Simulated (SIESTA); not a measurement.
# GaP in SIESTA: the effect of functional

The system is GaP.

```
CELL_PARAMETERS angstrom
3.84172 0.00000 0.00000
-1.92086 3.32703 0.00000
0.00000 0.00000 6.33293
ATOMIC_POSITIONS crystal
Ga 0.33333 0.66667 0.00005
Ga 0.66667 0.33333 0.50005
P 0.33333 0.66667 0.37395
P 0.66667 0.33333 0.87395
```

Measurements of this composition are mostly on another form, of space group No. 216.

Alike in all runs:

```yaml
Program: SIESTA 5.4.2
Task: band structure
Basis: DZP (energy shift 0.003 Ry; two zetas on semicore shells)
Grid_cutoff: 800 Ry
Energy_shift: 0.003 Ry
k_mesh: 8 × 8 × 4
Occupations: fermi-dirac, width 0.05 eV
Spin: no spin polarisation
```

**Question.** One run gave: gap on the mesh 1.35 eV; pressure 6.8 GPa. Which functional did it use?
A. LDA
B. BLYP
C. AM05
D. vdW-DF-cx

**Answer.** B.

| functional | potentials or basis | gap on the mesh (eV) | pressure (GPa) |
| --- | --- | --- | --- |
| LDA | PseudoDojo 0.4 standard (LDA files) | 1.20 | -2.2 |
| AM05 | PseudoDojo 0.4 standard (PBEsol files) | 1.31 | 0.1 |
| BLYP | PseudoDojo 0.4 standard (PBE files) | 1.35 | 6.8 |
| vdW-DF-cx | PseudoDojo 0.4 standard (PBE files) | 1.31 | 1.5 |

Caveats: the basis of atomic orbitals isn't converged, which shifts pressures, moduli and gaps; the potentials were made for another functional, which shifts forces and pressure (some runs).

Wall time of the runs with 4 atoms in the input: BLYP band structure, 1.9 min; LDA band structure, 2.3 min; AM05 band structure, 2.4 min; vdW-DF-cx band structure, 2.9 min. They ran on one thread of Arm Neoverse V1 or Intel Xeon Platinum 8488C (Sapphire Rapids). Launch command of the longest: `siesta GaP.fdf > GaP.out 2>&1`. Each time covers all that its run computed. The hosts were shared, so the times are rough.
